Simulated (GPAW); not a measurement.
Crystal: MoW.

```
W Mo
1.0
     1.57928   -2.23430    0.00000
     1.57928    2.23430    0.00000
     0.00000    0.00000    4.48659
W Mo
1 1
Direct
  0.50000 0.50000 0.50000
  0.00000 0.00000 0.00000
```

The cell comes from a database or a generator and needn't be the stable form of this composition.

Base run:

```yaml
Program: GPAW 26.7.0
Functional: LDA
Potentials_or_basis: the program's PAW data sets (release 1.2.1) made for this functional
Cutoff: 600 eV
Basis: pw
k_mesh: 8 × 8 × 5
Occupations: fermi-dirac, width 0.05 eV
Spin: no spin polarisation
```

Its results: pressure -11.7 GPa.

Task: The run is repeated on the same cell with these changes: functional from LDA to PBEsol; potentials or basis from the program's PAW data sets (release 1.2.1) made for this functional to PAW data sets generated in the run's folder for this functional. What comes out?

Result: Pressure -5.9 GPa.

Not every run made on this cell is shown here.

Wall times with 2 atoms in the input: LDA band structure, 36 s; PBEsol band structure, 43 s. They ran on one thread of Arm Neoverse V2. The times give a sense of scale, and aren't a controlled comparison. The hosts were shared with other jobs.
